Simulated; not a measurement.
# FeBiO3 — electric field gradients

The cell is a COD entry, whose atoms a relaxation with PBE at fixed cell left in place.

```xyz
5
Lattice="2.7847 1.6078 2.2976 -2.7847 1.6078 2.2976 0.0000 -3.2155 2.2976" Properties=species:S:1:pos:R:3 pbc="T T T"
Fe    0.0000    0.0000    3.4463
Bi    0.0000    0.0000    0.0000
O    -1.3924   -0.8039    2.2976
O     1.3924   -0.8039    2.2976
O     0.0000    1.6078    2.2976
```

Sites (sets of like atoms) are named by element and the number of their first atom in this list.

All values are calculated (DFT, PBE, plane waves and PAW, scalar-relativistic, collinear spin, 420 eV cutoff, Γ-centred 12×12×12 k-points, Fermi–Dirac smearing 0.05 eV), not measured. Start moments as typed (μB): 5 on each Fe, none on the rest. The program fits them to the shells of the files, so those used differ somewhat.

Conventions: |V_zz| ≥ |V_yy| ≥ |V_xx|, η = (V_xx − V_yy)/V_zz, C_Q = eQV_zz/h. ν_Q = 3|C_Q|/[2I(2I − 1)].

²⁰⁹Bi: I = 9/2, Q = -516.0 mb; 17O: I = 5/2, Q = -25.58 mb. Nuclear quadrupole moments: year-2017 set (Pyykkö).

```tsv
site	atoms (order as listed)	first shell	C_Q (MHz)	η	ν_Q (MHz)
Bi	2	12 O at 2.78–2.80 Å	-12.2	0.00	0.507
O	3, 4, 5	2 Fe at 1.98 Å, angle 180°; also 4 Bi at 2.78–2.80 Å	-2.58	0.07	0.387
```

An axis of threefold or higher order runs through Bi, so V_zz lies along it and η is zero. At O V_zz points along the line of its two bonds (within 2°).

Fe has no stable isotope with a ground-state quadrupole moment in the table, so these sites are left out.

At this cell the PBE pressure is -10 GPa, so with PBE the cell would shrink if it were relaxed. The entry's cell may itself be off. The run finds no gap above 0.1 eV (a metal, or nearly one), so the gradients can move by 10 % or more with the k-mesh. Spin–orbit coupling is left out, which by the program's warning shifts gradients at and beside heavy atoms such as Bi by some per cent, and by up to a factor of two. Semilocal functionals can leave a metal where correlation in the d or f shell opens a gap in the real compound, and that would change the values at and beside Fe. Measured BiFeO3 orders antiferromagnetically, but in this run all moments are parallel, as the start or the cell imposes: fields and spin densities carried over to other atoms belong to this order alone, and gaps, moments and gradients can differ too.

Cost: the run behind this (5 atoms in its input) took 57 s of wall time on one thread of Intel Xeon 6975P-C (Granite Rapids), with a peak memory of 0.96 GiB. Command: `dft run input.yaml --threads 1 --pin off --max-ram 3072MiB --backend cpu --events-out ev --progress --plain --runs-dir out`. The host was shared, and the program was a development build.
